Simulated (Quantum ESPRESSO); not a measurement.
YNiC2 under changes of volume

One of the cells (12.111 Å³/atom); the others are scaled copies at fixed shape and fractional positions:

```
CELL_PARAMETERS angstrom
3.61052 0.00000 0.00000
0.00000 2.24280 2.99123
0.00000 -2.24280 2.99123
ATOMIC_POSITIONS crystal
Y 0.00000 0.00314 0.00314
Ni 0.50000 0.61343 0.61343
C 0.50000 0.15059 0.45584
C 0.50000 0.45584 0.15059
```

The cell is a database's computed one.

| Property | Result |
| --- | --- |
| Program | Quantum ESPRESSO 7.5 |
| Functional | PBE |
| Potentials or basis | PseudoDojo 0.4 SR PBE stringent |
| Cutoff | 1415 eV |
| Density cutoff | 5660 eV |
| k mesh | 4 × 4 × 4 |
| Occupations | fermi-dirac, width 0.05 eV |
| Spin | collinear spin, ferromagnetic start |
| Starting moments | [0.0, 1.0, 0.0, 0.0] μB |

```tsv
volume (Å³/atom)	energy over the lowest point (meV/atom)	pressure (GPa)	largest force (eV/Å)
11.384	40.44	15.7	1.062
11.627	20.39	10.8	0.737
11.869	7.42	6.4	0.429
12.111	?	?	?
12.353	0.00	-1.2	0.150
12.595	4.36	-4.5	0.407
12.838	13.42	-7.5	0.654
```

Question: What does the run at 12.111 Å³/atom give?

Answer: Energy over the lowest point 0.83 meV/atom; pressure 2.4 GPa; largest force 0.142 eV/Å.

Worked out: A Birch-Murnaghan fit of order 3 (a polynomial in V^(-2/3)) to the other rows has its minimum at 12.27 Å³/atom with B0 = V·E''(V) = 180 GPa and B' = 4.1 at fixed shape and positions, which overstates the stiffness. It gives 0.85 meV/atom at 12.111 Å³/atom, against the run's 0.83, and -dE/dV = 2.4 GPa, against 2.4.

Energies are extrapolated to zero smearing.

Caveats: all runs use coarse meshes; forces of over 1 eV/Å show positions far from the minimum, so gaps and moduli don't describe the material at rest (some runs).

Run times: 7 timed runs behind this (PBE single point; inputs of 4 atoms) needed 65 to 76 s of wall time each (median 71 s), on one thread of Intel Xeon 6985P-C (Granite Rapids). Launch command: `OMP_NUM_THREADS=1 pw.x -in pw.in > pw.out`. The hosts were shared with other jobs, which can slow a run.
